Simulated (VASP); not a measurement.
# Na2In2GeSe6 (Cc) in VASP: electric field gradients with PBE

Aim: the electric field gradients of Na2In2GeSe6 with PBE.

All numbers are computed with VASP 6.6.1; they aren't measurements. Logs are shortened: lines on timing, memory, paths and dates and some standing lists are left out, and cuts for length are marked.

### 1 The cell of the first run

The structure is monoclinic, space group Cc (No. 9). Conventional cell: a = 12.707 Å, b = 8.116 Å, c = 12.760 Å, α = 90.00°, β = 108.70°, γ = 90.00°. Na (site symmetry 1) has 5 Se at 2.86 to 3.16 Å and 1 Ge at 3.76 Å within 3.8 Å. Na (site symmetry 1) has 6 Se at 2.85 to 3.79 Å and 1 Ge at 3.94 Å and 1 In at 4.02 Å within 4.1 Å. Within 3.4 Å of In (site symmetry 1) lie 4 Se at 2.60 to 2.65 Å. In (site symmetry 1) has 4 Se at 2.59 to 2.65 Å within 3.4 Å. Ge (site symmetry 1) has 4 Se at 2.37 to 2.39 Å within 3.1 Å. Se (site symmetry 1) has 1 Ge at 2.37 Å and 1 In at 2.65 Å and 1 Na at 3.06 Å within 3.1 Å. Se (site symmetry 1) has 1 Ge at 2.37 Å and 1 In at 2.63 Å and 1 Na at 2.94 Å within 3.1 Å. Within 3.4 Å of Se (site symmetry 1) lie 2 In at 2.60 to 2.62 Å and 2 Na at 2.85 to 2.87 Å.

### 2 Electric field gradients, PBE

Contents of INCAR:

```
SYSTEM = Na2In2GeSe6
PREC = Accurate
ENCUT = 520
EDIFF = 1E-8
ISMEAR = 0
SIGMA = 0.01
LREAL = Auto
LASPH = .TRUE.
NELM = 100
ALGO = Fast
ISIF = 2
LWAVE = .FALSE.
LCHARG = .FALSE.
GGA = PE
LEFG = .TRUE.
NBANDS = 107
```

Contents of KPOINTS:

```
regular mesh
0
G
  3 3 2
  0 0 0
```

Contents of POSCAR:

```
Na2In2GeSe6
1.0
    6.3535000000     -4.0578500000      0.0000000000
    6.3535000000      4.0578500000      0.0000000000
   -4.0910217599      0.0000000000     12.0864031440
Na In Ge Se
4 4 2 12
Direct
    0.1823178430      0.3363347041      0.4952150132
    0.3363347041      0.1823178430      0.9952150132
    0.3512216654      0.7359818705      0.3238467015
    0.7359818705      0.3512216654      0.8238467015
    0.8468900133      0.9780966891      0.4868882265
    0.9780966891      0.8468900133      0.9868882265
    0.6457034559      0.8055020381      0.6819962717
    0.8055020381      0.6457034559      0.1819962717
    0.1995547347      0.7430589750      0.7401578730
    0.7430589750      0.1995547347      0.2401578730
    0.0508514166      0.0581038258      0.6859065155
    0.0581038258      0.0508514166      0.1859065155
    0.7863520254      0.3152902500      0.4335193002
    0.3152902500      0.7863520254      0.9335193002
    0.0515020028      0.6468289714      0.3696818270
    0.6468289714      0.0515020028      0.8696818270
    0.5172463534      0.9691840506      0.5083120473
    0.9691840506      0.5172463534      0.0083120473
    0.4716620773      0.5480739119      0.6448667584
    0.5480739119      0.4716620773      0.1448667584
    0.0116470515      0.5384560745      0.6978394657
    0.5384560745      0.0116470515      0.1978394657
```

Potentials or basis: VASP PAW PBE potentials, release 64 (Na_pv, In_d, Ge_d, Se).

Command:

```console
cat potpaw_PBE.64/Na_pv/POTCAR potpaw_PBE.64/In_d/POTCAR potpaw_PBE.64/Ge_d/POTCAR potpaw_PBE.64/Se/POTCAR > POTCAR
mpirun -np 1 vasp_std > vasp.out
```

OUTCAR:

```text
SYSTEM = Na2In2GeSe6
   PREC = Accurate
   ENCUT = 520
   EDIFF = 1E-8
   ISMEAR = 0
   LREAL = Auto
   LASPH = .TRUE.
   NELM = 100
   ISIF = 2
   GGA = PE

 ion  position               nearest neighbor table
   1  0.182  0.336  0.495-
   2  0.336  0.182  0.995-
   3  0.351  0.736  0.324-
   4  0.736  0.351  0.824-
   5  0.847  0.978  0.487-  17 2.60  15 2.62  13 2.63  11 2.65   7 3.96
   6  0.978  0.847  0.987-  18 2.60  16 2.62  14 2.63  12 2.65   8 3.96
   7  0.646  0.806  0.682-  17 2.59  16 2.60  21 2.64  19 2.65   5 3.96
   8  0.806  0.646  0.182-  18 2.59  15 2.60  22 2.64  20 2.65   6 3.96
   9  0.200  0.743  0.740-  14 2.37  11 2.37  21 2.38  19 2.39
  10  0.743  0.200  0.240-  13 2.37  12 2.37  22 2.38  20 2.39
  11  0.051  0.058  0.686-   9 2.37   5 2.65
  12  0.058  0.051  0.186-  10 2.37   6 2.65
  13  0.786  0.315  0.434-  10 2.37   5 2.63
  14  0.315  0.786  0.934-   9 2.37   6 2.63
  15  0.052  0.647  0.370-   8 2.60   5 2.62
  16  0.647  0.052  0.870-   7 2.60   6 2.62
  17  0.517  0.969  0.508-   7 2.59   5 2.60
  18  0.969  0.517  0.008-   8 2.59   6 2.60
  19  0.472  0.548  0.645-   9 2.39   7 2.65
  20  0.548  0.472  0.145-  10 2.39   8 2.65
  21  0.012  0.538  0.698-   9 2.38   7 2.64
  22  0.538  0.012  0.198-  10 2.38   8 2.64

  LATTYP: Found a base centered monoclinic cell.
 ALAT       =    12.7070000000
 B/A-ratio  =     0.6386794680
 C/A-ratio  =     1.0041709294
 COS(beta)  =    -0.3206129906

  Lattice vectors:

 A1 = (   6.3535000000,  -4.0578500000,   0.0000000000)
 A2 = (   6.3535000000,   4.0578500000,   0.0000000000)
 A3 = (  -4.0910217599,   0.0000000000,  12.0864031440)

Analysis of symmetry for initial positions (statically):
=====================================================================
 Subroutine PRICEL returns:
 Original cell was already a primitive cell.

 Routine SETGRP: Setting up the symmetry group for a
 base centered monoclinic supercell.

 Subroutine GETGRP returns: Found  2 space group operations
 (whereof  1 operations were pure point group operations)
 out of a pool of  4 trial point group operations.

The static configuration has the point symmetry C_1 .
 The point group associated with its full space group is C_1h.

Analysis of symmetry for dynamics (positions and initial velocities):
[... 1033 lines left out ...]

  FORCE on cell =-STRESS in cart. coord.  units (eV):
  Direction    XX          YY          ZZ          XY          YZ          ZX
  --------------------------------------------------------------------------------------
  -------------------------------------------------------------------------------------
  Total        6.1596298      5.6404705      6.2816451      0.0000000      0.0000000     -0.4873544
  in kB       15.8354023     14.5007284     16.1490837      0.0000000      0.0000000     -1.2529085
  external PRESSURE =      15.4950715 kB  Pullay stress =       0.0000000 kB

 VOLUME and BASIS-vectors are now :
 -----------------------------------------------------------------------------
  energy-cutoff  :      520.00
  volume of cell :      623.21
      direct lattice vectors                 reciprocal lattice vectors
     6.353500000 -4.057850000  0.000000000     0.078696781 -0.123217960  0.026637391
     6.353500000  4.057850000  0.000000000     0.078696781  0.123217960  0.026637391
    -4.091021760  0.000000000 12.086403144     0.000000000  0.000000000  0.082737601

 POSITION                                       TOTAL-FORCE (eV/Angst)
 -----------------------------------------------------------------------------------
      1.26932      0.62498      5.98537         0.001058     -0.001983     -0.003613
     -0.77619     -0.62498     12.02857         0.001058      0.001983     -0.003613
      5.58268      1.56130      3.91414        -0.000274     -0.001441      0.000793
      3.53717     -1.56130      9.95734        -0.000274      0.001441      0.000793
      9.60318      0.53242      5.88473        -0.012107     -0.015478      0.009102
      7.55767     -0.53242     11.92793        -0.012107      0.015478      0.009102
[... 14 lines left out ...]
      0.64020      2.13771      8.43437        -0.009149      0.003632      0.011964
      2.68571     -2.13771      2.39117        -0.009149     -0.003632      0.011964
 -----------------------------------------------------------------------------------
    total drift:                                0.016402     -0.000000      0.048944

  FREE ENERGIE OF THE ION-ELECTRON SYSTEM (eV)
  ---------------------------------------------------
  free  energy   TOTEN  =       -81.6289331471 eV

  energy  without entropy=      -81.6289331471  energy(sigma->0) =      -81.62893315

 Electric field gradients (V/A^2)
---------------------------------------------------------------------
 ion       V_xx      V_yy      V_zz      V_xy      V_xz      V_yz
---------------------------------------------------------------------
   1       1.865    -6.745     4.880     0.999     0.750     3.625
   2       1.865    -6.745     4.880    -0.999     0.750    -3.625
   3      -1.480     3.582    -2.102     4.111    -2.307    -4.306
   4      -1.480     3.582    -2.102    -4.111    -2.307     4.306
   5     -28.245    -5.931    34.177    -2.327    -6.331   -34.088
   6     -28.245    -5.931    34.177     2.327    -6.331    34.088
[... 14 lines left out ...]
  21     251.230    26.762  -277.992   -11.712   108.556   -21.217
  22     251.230    26.762  -277.992    11.712   108.556    21.217
---------------------------------------------------------------------

 Electric field gradients after diagonalization (V/A^2)
 (convention: |V_zz| > |V_xx| > |V_yy|)
----------------------------------------------------------------------
 ion       V_xx      V_yy      V_zz     asymmetry (V_yy - V_xx)/ V_zz
----------------------------------------------------------------------
   1       6.151     1.690    -7.842       0.569
   2       6.151     1.690    -7.842       0.569
   3      -4.428    -3.768     8.195       0.081
   4      -4.428    -3.768     8.195       0.081
   5     -32.327   -21.575    53.902       0.199
   6     -32.327   -21.575    53.902       0.199
[... 14 lines left out ...]
  21     273.620    26.827  -300.447       0.821
  22     273.620    26.827  -300.447       0.821
----------------------------------------------------------------------

           NMR quadrupolar parameters

 Cq : quadrupolar parameter    Cq=e*Q*V_zz/h
 eta: asymmetry parameters     (V_yy - V_xx)/ V_zz
 Q  : nuclear electric quadrupole moment in mb (millibarn)
----------------------------------------------------------------------
 ion       Cq(MHz)       eta       Q (mb)
----------------------------------------------------------------------
   1      -0.019       0.569       1.000
   2      -0.019       0.569       1.000
   3       0.020       0.081       1.000
   4       0.020       0.081       1.000
   5       0.130       0.199       1.000
   6       0.130       0.199       1.000
[... 14 lines left out ...]
  21      -0.726       0.821       1.000
  22      -0.726       0.821       1.000
----------------------------------------------------------------------
```

OSZICAR:

```text
N       E                     dE             d eps       ncg     rms          rms(c)
DAV:   1     0.213393604568E+04    0.21339E+04   -0.77623E+04  2194   0.211E+03
DAV:   2     0.370334378558E+03   -0.17636E+04   -0.17014E+04  1784   0.677E+02
DAV:   3    -0.419199735305E+02   -0.41225E+03   -0.39943E+03  1951   0.247E+02
[... 29 lines left out ...]
RMM:  33    -0.816289331281E+02   -0.57917E-08   -0.27024E-07  1684   0.937E-04    0.473E-04
RMM:  34    -0.816289331400E+02   -0.11933E-07   -0.22711E-07  1581   0.779E-04    0.297E-04
RMM:  35    -0.816289331428E+02   -0.27612E-08   -0.10828E-07  1495   0.692E-04    0.262E-04
RMM:  36    -0.816289331464E+02   -0.36234E-08   -0.14025E-07  1485   0.683E-04    0.257E-04
RMM:  37    -0.816289331471E+02   -0.69485E-09   -0.77356E-08  1443   0.589E-04
   1 F= -.81628933E+02 E0= -.81628933E+02  d E =-.235132E-60
```

stdout:

```text
POSCAR found type information on POSCAR NaInGeSe
 POSCAR found :  4 types and      22 ions
 scaLAPACK will be used
 LDA part: xc-table for (Slater+PW92), standard interpolation
 POSCAR, INCAR and KPOINTS ok, starting setup
[... 15 lines left out ...]
     0.0000627    -0.0164286    -0.0709595    -0.0818016    -0.0131458    -0.0834642
     0.0000863    -0.0164286    -0.0709595    -0.0818016    -0.0131458    -0.0834642
[... 94 lines left out ...]
ion  10
     0.0000487    -0.0912380    -0.0174973     0.0385874    -0.0082612     0.0290897
     0.0000636    -0.0912380    -0.0174973     0.0385874    -0.0082612     0.0290897
     0.0000831    -0.0912380    -0.0174973     0.0385874    -0.0082612     0.0290897
     0.0001085    -0.0912380    -0.0174973     0.0385874    -0.0082612     0.0290897

     0.0000487    -9.2526044     1.9706817     3.9140679    -2.7069233     1.8287738
     0.0000636    -9.2524548     1.9706474     3.9140146    -2.7068840     1.8287414
     0.00008
```

Run time: 21 min. Hardware: 1 thread of AMD EPYC 9R45 (Zen 5), shared host; peak memory 0.84 GiB.

What came out:

* Free energy: -81.6289 eV
* Pressure: 1.5 GPa
* Largest force: 0.023 eV/Å
* Band gap on the k mesh: 1.38 eV
* Largest electric field gradient by atom: Na -7.8, +8.2 (each value once); In +53.9, +63.6 (each value once); Ge +12.3; Se -312.5, -311.6, -266.5, -300.1, -300.4 (each value once) V/Å²

Forces in eV/Å, atoms in the order of the input:
```
Na   0.001 -0.002 -0.004
Na   0.001  0.002 -0.004
Na   0.000 -0.001  0.001
Na   0.000  0.001  0.001
In  -0.012 -0.015  0.009
In  -0.012  0.015  0.009
In   0.008  0.006 -0.006
In   0.008 -0.006 -0.006
Ge  -0.004  0.006 -0.002
Ge  -0.004 -0.006 -0.002
Se   0.010  0.003  0.000
Se   0.010 -0.003  0.000
Se   0.001  0.001  0.010
Se   0.001 -0.001  0.010
Se   0.007  0.001 -0.005
Se   0.007 -0.001 -0.005
Se  -0.001  0.014  0.002
Se  -0.001 -0.014  0.002
Se  -0.001 -0.014 -0.018
Se  -0.001  0.014 -0.018
Se  -0.009  0.004  0.012
Se  -0.009 -0.004  0.012
```

Electric field gradients, principal values (V/Å²):
```tsv
atom	least	middle	greatest (by size)
1 Na	1.690	6.151	-7.842
2 Na	1.690	6.151	-7.842
3 Na	-3.768	-4.428	8.195
4 Na	-3.768	-4.428	8.195
5 In	-21.575	-32.327	53.902
6 In	-21.575	-32.327	53.902
7 In	-12.067	-51.559	63.626
8 In	-12.067	-51.559	63.626
9 Ge	-2.256	-10.092	12.349
10 Ge	-2.256	-10.092	12.349
11 Se	38.215	274.242	-312.457
12 Se	38.215	274.242	-312.457
13 Se	56.191	255.456	-311.647
14 Se	56.191	255.456	-311.647
15 Se	58.545	207.927	-266.472
16 Se	58.545	207.927	-266.472
17 Se	85.353	181.120	-266.473
18 Se	85.353	181.120	-266.473
19 Se	43.631	256.472	-300.103
20 Se	43.631	256.472	-300.103
21 Se	26.827	273.620	-300.447
22 Se	26.827	273.620	-300.447
```

Caveat: without QUAD_EFG the Cq values of the log hold for a quadrupole moment of 1 mb, not for the nuclei; spin-orbit coupling is left out, which moves the levels of the heavy elements. A k mesh can miss the band edges.
